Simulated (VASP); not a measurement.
# ZnIn2Te4: relaxation of cell and atoms with PBE

Crystal: ZnIn2Te4.

```
Zn In Te
1.0
    -3.12078    3.12078    6.31559
     3.12078   -3.12078    6.31559
     3.12078    3.12078   -6.31559
Zn In Te
1 2 4
Direct
  0.00000 0.00000 0.00000
  0.50000 0.50000 0.00000
  0.75000 0.25000 0.50000
  0.34583 0.39619 0.47861
  0.60381 0.08243 0.94964
  0.91757 0.86721 0.52139
  0.13279 0.65417 0.05036
```

| Property | Result |
| --- | --- |
| Program | VASP 6.6.1 |
| Task | relaxation of cell and atoms |
| Functional | PBE |
| Potentials or basis | VASP PAW PBE potentials, release 64 (Zn, In_d, Te) |
| Cutoff | 600 eV |
| k mesh | 6 × 6 × 6 |
| Occupations | gaussian, width 0.03 eV |
| Spin | no spin polarisation |
| Further INCAR settings | ALGO = Normal; EDIFF = 1e-07; IBRION = 2; EDIFFG = -0.005; NSW = 90; ISIF = 3 |

The relaxed volume is 35.19 Å³/atom. The relaxed cell is a = 7.700 Å, b = 7.700 Å, c = 7.700 Å, α = 132.12°, β = 132.12°, γ = 70.05° and the space group after relaxing (to 0.05 Å) is I-4 (No. 82). The energy gained by relaxing is 0.0 meV/atom, the ionic steps are 6 and the pressure after relaxing is 0.0 GPa. The band gap on the k mesh is 0.83 eV, direct.

Step by step:
```csv
step,energy change (eV),largest force (eV/Å),pressure (GPa),volume (Å³)
1,0.0000,0.0076,0.02,246.04
2,0.0000,0.0086,0.00,246.18
3,0.0000,0.0100,-0.02,246.35
4,-0.0001,0.0083,-0.02,246.34
5,-0.0001,0.0055,-0.01,246.33
6,-0.0001,0.0011,0.01,246.32
```

Final structure:
```
Zn In Te
1.0
    -3.12491    3.12491    6.30607
     3.12491   -3.12491    6.30607
     3.12491    3.12491   -6.30607
Zn In Te
1 2 4
Direct
  0.00000 0.00000 0.00000
  0.50000 0.50000 0.00000
  0.75000 0.25000 0.50000
  0.34626 0.39584 0.47867
  0.60416 0.08282 0.95042
  0.91718 0.86760 0.52133
  0.13240 0.65374 0.04958
```

Levels at points of the mesh, in eV from the valence-band top:
```
           k point  band 29  band 30  band 31  band 32  band 33  band 34
(0.00, 0.00, 0.00)    -0.08     0.00     0.00     0.83     1.53     2.25
(0.50, 0.00, 0.00)    -1.32    -0.99    -0.60     2.24     2.47     3.13
(0.50, 0.50, 0.00)    -0.62    -0.54    -0.50     1.12     1.28     2.70
(0.50, 0.50, 0.50)    -1.37    -0.82    -0.82     1.31     1.32     2.25
```

It took 8.4 min on 2 MPI ranks on Intel(R) Xeon(R) 6975P-C (Granite Rapids) (shared host), peak memory 0.88 GiB a rank.

Caveat: spin-orbit coupling is left out, which moves the levels of the heavy elements. A k mesh can miss the band edges.
